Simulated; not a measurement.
## Epitaxial strain in Se: moduli and critical thickness

Theory: DFT PBEsol, scalar-relativistic, plane waves, PAW. Run with 420 eV cutoff, 12×12×8 k-mesh, Gaussian smearing of 0.02 eV, no spin polarisation.

Reference structure (relaxed):

```xyz
3
Lattice="4.0385 0.0000 0.0000 -2.0192 3.4974 0.0000 0.0000 0.0000 5.1215" Properties=species:S:1:pos:R:3 pbc="T T T"
Se    1.0045    0.0000    0.8536
Se   -0.5023    0.8699    4.2679
Se    1.5170    2.6275    2.5607
```

The a-b plane is strained alike in both directions, as on a substrate, while c and the atoms relax within the symmetry that the strain leaves. Stress is positive in compression; energies are free energies at the smearing used, per atom.

| strain (%) | c (Å) | σ in plane (GPa) | ΔE (meV/atom) |
| --- | --- | --- | --- |
| -6.0 | 5.3117 | 2.93 | 22.27 |
| -4.0 | 5.2434 | 1.67 | 8.95 |
| -2.0 | 5.1802 | 0.71 | 2.01 |
| +0.0 | 5.1215 | -0.01 | 0.00 |
| +2.0 | 5.0688 | -0.53 | 1.68 |
| +4.0 | 5.0211 | -0.90 | 6.11 |
| +6.0 | 4.9805 | -1.17 | 12.57 |

Task: Get the biaxial modulus twice, from the stresses and from the energies of the innermost pair.

Result: From stress: M = −Δσ/Δε = (0.71 − (-0.53)) / 0.040 = 31 GPa. Two in-plane directions each store σε/2, so the energy density is Mε²: M = (mean ΔE)/(V ε²) = 1.85 meV / (24.112 Å³ × 0.020²) × 0.16022 GPa Å³/meV = 31 GPa. The two agree.

Task: How well does Mε², with M from the stresses, predict the outermost points?

Result: 16.8 meV predicted against 22.3 computed at -6.0 %; 16.8 meV predicted against 12.6 computed at +6.0 %. Compression costs more than stretching, the usual sign of bonds that stiffen as they shorten.

Task: How does c respond, and up to what thickness can a film with 1 % or 2 % misfit stay coherent on a thick substrate?

Result: c answers with ε_c = −0.54 ε. In an isotropic solid that ratio is 2ν/(1 − ν), so ν = r/(2 + r) = 0.21. A film of thickness h stores Mε²h per area, 3.1 mJ/m² per nm at 1 %. The Matthews–Blakeslee balance for pure edge misfit dislocations, h = b/(8πf(1 + ν)) × (ln(h/b) + 1), with b taken as the in-plane vector a = 4.04 Å, solved by iteration, gives 4.5 nm at f = 1 % and 1.6 nm at 2 %. This is an isotropic estimate in which the moduli cancel; the real Burgers vector, glide system, anisotropy and slow kinetics can shift it by a factor of a few, mostly upward.

Run times: 13 of the runs behind this (inputs of 3 atoms) needed 5.9 s to 4.3 min of wall time each (median 87 s), on one thread of AMD EPYC 9R45 (Zen 5) or Arm Neoverse N1. Of these: PBEsol single point, 5.9 s; PBEsol cell relaxation (6 runs), 3.2 to 4.3 min each. Launch command: `dft run input.yaml --threads 1 --pin off --max-ram 2560MiB --backend cpu --events-out ev --progress --plain --runs-dir out`. This isn't a like-for-like benchmark. The hosts were shared with other jobs. The program was a development build.
